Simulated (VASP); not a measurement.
The system is CsMg3.

```
Cs Mg
1.0
     3.75260    0.00000    0.00000
     0.00000    4.90076    0.00000
     0.00000    0.00000    8.43452
Cs Mg
1 3
Direct
  0.50000 0.00000 0.13759
  0.50000 0.50000 0.74904
  0.00000 0.50000 0.44918
  0.00000 0.00000 0.66419
```

The cell comes from a database or a generator and needn't be the stable form of this composition.

| Property | Result |
| --- | --- |
| Program | VASP 6.6.1 |
| Task | relaxation of cell and atoms |
| Functional | r2SCAN |
| Potentials or basis | VASP PAW PBE potentials, release 64 (Cs_sv, Mg) |
| Cutoff | 600 eV |
| k mesh | 5 × 5 × 3 |
| Occupations | fermi-dirac, width 0.05 eV |
| Spin | no spin polarisation |

At the start: pressure -0.2 GPa; volume 38.78 Å³/atom.

Q: How do energy, volume and symmetry change on relaxing?

A: Over 7 steps the energy falls by 13.3 meV/atom and the volume is 37.86 Å³/atom (-2.4 %); space group Pmm2 (No. 25, to 0.05 Å).

Step by step:
| step | energy change (eV) | largest force (eV/Å) | pressure (GPa) | volume (Å³) |
| --- | --- | --- | --- | --- |
| 1 | 0.0000 | 0.1382 | -0.22 | 155.12 |
| 2 | -0.0318 | 0.0978 | -0.17 | 153.88 |
| 3 | -0.0528 | 0.0469 | -0.04 | 151.98 |
| 4 | -0.0529 | 0.0431 | -0.03 | 151.81 |
| 5 | -0.0529 | 0.0446 | -0.04 | 151.88 |
| 6 | -0.0531 | 0.0323 | 0.00 | 151.66 |
| 7 | -0.0532 | 0.0198 | 0.03 | 151.43 |

Final structure:
```yaml
crystal:
  lattice:
    - [3.57193, 0.00000, 0.00000]
    - [0.00000, 4.99947, 0.00000]
    - [0.00000, 0.00000, 8.47987]
  atoms:
    - { symbol: Cs, position: [0.50000, 0.00000, 0.13719] }
    - { symbol: Mg, position: [0.50000, 0.50000, 0.74671] }
    - { symbol: Mg, position: [0.00000, 0.50000, 0.45084] }
    - { symbol: Mg, position: [0.00000, 0.00000, 0.66526] }
```

Caveat: the PAW data sets were made with another functional, which shifts forces and pressure a little.

Cost: the r2SCAN cell relaxation behind this (4 atoms in its input) took 7.2 min of wall time on one MPI rank of Intel Xeon 6975P-C (Granite Rapids). The command was `mpirun -np 1 vasp_std > vasp.out`. The host was shared with other jobs, which can slow a run.
